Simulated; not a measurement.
## GaP (P6_3mc), a sublattice moved along a line

These are results of DFT PBE, scalar-relativistic, plane waves, PAW, not measurements. Settings: plane waves to 420 eV, k-mesh 9×9×4 (Γ-centred), Gaussian smearing 0.05 eV. No spin polarisation. Energies are free energies at this smearing, counted from the undisturbed cell; pressure is positive in compression.

The starting cell (relaxed at this level; this wurtzite form isn't the usual structure):

```
Ga P
1.0
     3.88111    0.00000    0.00000
    -1.94056    3.36114    0.00000
     0.00000    0.00000    6.39368
Ga P
2 2
Direct
  0.66667 0.33333 0.49995
  0.33333 0.66667 0.99995
  0.66667 0.33333 0.87405
  0.33333 0.66667 0.37405
```

Every Ga atom is moved by x along the Cartesian unit vector (0.000, 0.000, 1.000); the cell and all other atoms stay fixed.

```csv
x (Å),ΔE (meV/cell),force along x on the moved atoms (eV/Å),pressure (GPa),gap on the mesh (eV)
-0.1000,82.2,1.54,0.4,0.92
-0.0750,47.6,1.21,0.3,1.05
-0.0500,?,0.85,?,1.18
0.0000,0.0,0.00,0.0,1.29
0.0250,5.9,-0.48,0.0,1.30
0.0750,56.4,-1.57,0.1,1.34
0.1000,103.1,?,?,1.36
```

Give the withheld values.

ΔE (meV/cell) at x (Å) = -0.0500: 21.8; pressure (GPa) at x (Å) = -0.0500: 0.2; force along x on the moved atoms (eV/Å) at x (Å) = 0.1000: -2.17; pressure (GPa) at x (Å) = 0.1000: 0.3.

Cost: 7 of the runs behind this (PBE single point; inputs of 4 atoms) took 6.6 to 17 s of wall time each (median 7.3 s), on 1 to 2 threads of Intel Xeon at 2.5 GHz (Skylake/Cascade Lake), where recorded. Launch command of the longest: `dft run input.yaml --threads 2 --pin off --max-ram 5120MiB --backend cpu --events-out ev --progress --plain --runs-dir out`. Some hosts were shared with other jobs. The program was a development build.
